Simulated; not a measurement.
# KFe₂Se₂ at several levels of theory

One geometry, relaxed with PBE, and single points on it; plane waves with PAW potentials, scalar-relativistic unless the row names spin-orbit coupling. Collinear spin, ending at 6.0 μB a primitive cell. Meshes are on the primitive cell of 5 atoms. Gaps are the least over mesh and band path; pressure is positive in compression. Smearing is Gaussian, 0.10 eV.

```cif
data_structure
_symmetry_space_group_name_H-M 'P 1'
_symmetry_Int_Tables_number 1
_cell_length_a 7.9330
_cell_length_b 7.9330
_cell_length_c 7.9330
_cell_angle_alpha 152.616
_cell_angle_beta 152.616
_cell_angle_gamma 39.114
_cell_volume 105.43
loop_
_atom_site_label
_atom_site_type_symbol
_atom_site_fract_x
_atom_site_fract_y
_atom_site_fract_z
_atom_site_occupancy
K1 K 0.00000 0.00000 0.00000 1
Fe1 Fe 0.75000 0.25000 0.50000 1
Fe2 Fe 0.25000 0.75000 0.50000 1
Se1 Se 0.64066 0.64066 0.00000 1
Se2 Se 0.35934 0.35934 0.00000 1
```

```csv
level,cutoff (eV),k mesh,gap (eV),pressure (GPa),largest moment (μB),rough cost with bands (core-min)
PBE,420,14×14×14,0,0.0,2.81,3
```

Task: What does LDA give on the same cell?

Result:
```tsv
level	cutoff (eV)	k mesh	gap (eV)	pressure (GPa)	largest moment (μB)	rough cost with bands (core-min)
LDA	420	14×14×14	0	-6.5	2.74	4
```

Moments started parallel, and an antiferromagnetic order may lie lower.